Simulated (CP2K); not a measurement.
Input of a CP2K 2026.2 run:

biclo_bands.inp

```
&GLOBAL
  PROJECT biclo_bands
  RUN_TYPE ENERGY_FORCE
  PRINT_LEVEL LOW
&END GLOBAL
&FORCE_EVAL
  METHOD QS
  STRESS_TENSOR ANALYTICAL
  &DFT
    BASIS_SET_FILE_NAME BASIS_MOLOPT_UZH
    POTENTIAL_FILE_NAME POTENTIAL_UZH
    &MGRID
      CUTOFF 850
      REL_CUTOFF 60
      NGRIDS 5
    &END MGRID
    &QS
      METHOD GPW
      EPS_DEFAULT 1.0E-10
    &END QS
    &KPOINTS
      SCHEME MONKHORST-PACK 7 7 4
      GAMMA_CENTERED T
      SYMMETRY T
      SYMMETRY_BACKEND SPGLIB
    &END KPOINTS
    &SCF
      SCF_GUESS ATOMIC
      EPS_SCF 1.0E-6
      MAX_SCF 100
      ADDED_MOS 18
      CHOLESKY OFF
      EPS_EIGVAL 1.0E-7
      &DIAGONALIZATION ON
        ALGORITHM STANDARD
      &END DIAGONALIZATION
      &MIXING ON
        METHOD BROYDEN_MIXING
        ALPHA 0.4
        BETA 1.5
        NBUFFER 8
      &END MIXING
      &SMEAR ON
        METHOD FERMI_DIRAC
        ELECTRONIC_TEMPERATURE 300.56
      &END SMEAR
    &END SCF
    &XC
      &XC_FUNCTIONAL
        &MGGA_X_R2SCAN
        &END MGGA_X_R2SCAN
        &MGGA_C_R2SCAN
        &END MGGA_C_R2SCAN
      &END XC_FUNCTIONAL
    &END XC
    &PRINT
      &KPOINTS ON
      &END KPOINTS
      &MULLIKEN ON
      &END MULLIKEN
      &MO ON
        ENERGIES T
        OCCUPATION_NUMBERS T
        &EACH
          QS_SCF 0
        &END EACH
        ADD_LAST NUMERIC
      &END MO
      &LOWDIN ON
      &END LOWDIN
      &HIRSHFELD ON
        SHAPE_FUNCTION DENSITY
      &END HIRSHFELD
      &BAND_STRUCTURE
        FILE_NAME bands.bs
        ADDED_MOS 6
        &KPOINT_SET
          UNITS B_VECTOR
          NPOINTS 10
          SPECIAL_POINT GAMMA 0.00000000 0.00000000 0.00000000
          SPECIAL_POINT X 0.00000000 0.50000000 0.00000000
          SPECIAL_POINT M 0.50000000 0.50000000 0.00000000
          SPECIAL_POINT GAMMA 0.00000000 0.00000000 0.00000000
          SPECIAL_POINT Z 0.00000000 0.00000000 0.50000000
          SPECIAL_POINT R 0.00000000 0.50000000 0.50000000
          SPECIAL_POINT A 0.50000000 0.50000000 0.50000000
          SPECIAL_POINT Z 0.00000000 0.00000000 0.50000000
        &END KPOINT_SET
        &KPOINT_SET
          UNITS B_VECTOR
          NPOINTS 10
          SPECIAL_POINT X 0.00000000 0.50000000 0.00000000
          SPECIAL_POINT R 0.00000000 0.50000000 0.50000000
        &END KPOINT_SET
        &KPOINT_SET
          UNITS B_VECTOR
          NPOINTS 10
          SPECIAL_POINT M 0.50000000 0.50000000 0.00000000
          SPECIAL_POINT A 0.50000000 0.50000000 0.50000000
        &END KPOINT_SET
      &END BAND_STRUCTURE
    &END PRINT
  &END DFT
  &SUBSYS
    &CELL
      A 3.8855100000 0.0000000000 0.0000000000
      B 0.0000000000 3.8855100000 0.0000000000
      C 0.0000000000 0.0000000000 7.3489000000
      PERIODIC XYZ
    &END CELL
    &COORD
      SCALED
      Bi  0.0000000000 0.5000000000 0.6709600000
      Bi  0.5000000000 0.0000000000 0.3290400000
      Cl  0.5000000000 0.0000000000 0.8528000000
      Cl  0.0000000000 0.5000000000 0.1472000000
      O   0.5000000000 0.5000000000 0.5000000000
      O   0.0000000000 0.0000000000 0.5000000000
    &END COORD
    &KIND Bi
      BASIS_SET TZVP-MOLOPT-SCAN-GTH-q5
      POTENTIAL GTH-SCAN-q5
    &END KIND
    &KIND Cl
      BASIS_SET TZVP-MOLOPT-SCAN-GTH-q7
      POTENTIAL GTH-SCAN-q7
    &END KIND
    &KIND O
      BASIS_SET TZVP-MOLOPT-SCAN-GTH-q6
      POTENTIAL GTH-SCAN-q6
    &END KIND
    &PRINT
      &ATOMIC_COORDINATES ON
      &END ATOMIC_COORDINATES
      &CELL ON
      &END CELL
    &END PRINT
  &END SUBSYS
  &PRINT
    &FORCES ON
    &END FORCES
    &STRESS_TENSOR ON
    &END STRESS_TENSOR
  &END PRINT
&END FORCE_EVAL
```

Potentials or basis: POTENTIAL_UZH Bi GTH-SCAN-q5, Cl GTH-SCAN-q7, O GTH-SCAN-q6; TZVP-MOLOPT-SCAN-GTH basis.

The run is started by

```console
$ OMP_NUM_THREADS=1 mpirun -n 4 cp2k.psmp -i biclo_bands.inp -o biclo_bands.out
```

(1) What does it give for the Mulliken charges?

(2) What does it give for the pressure?

(3) Predict the band gap along the path.

(4) What does it give for the largest force?

Answers

(1) Bi +1.76; Cl -0.55; O -1.21 e.

(2) 0.5 GPa.

(3) 2.86 eV, indirect (least direct gap 3.36 eV).

(4) 0.143 eV/Å.

Caveat: spin-orbit coupling is left out, which moves the levels of the heavy elements; the basis of atomic orbitals isn't converged, which shifts pressures, moduli and gaps.

Cost: the r2SCAN band structure behind this (6 atoms in its input) took 45 s of wall time on 4 MPI ranks of Intel Xeon 6975P-C (Granite Rapids). The host was shared, so the time is rough.
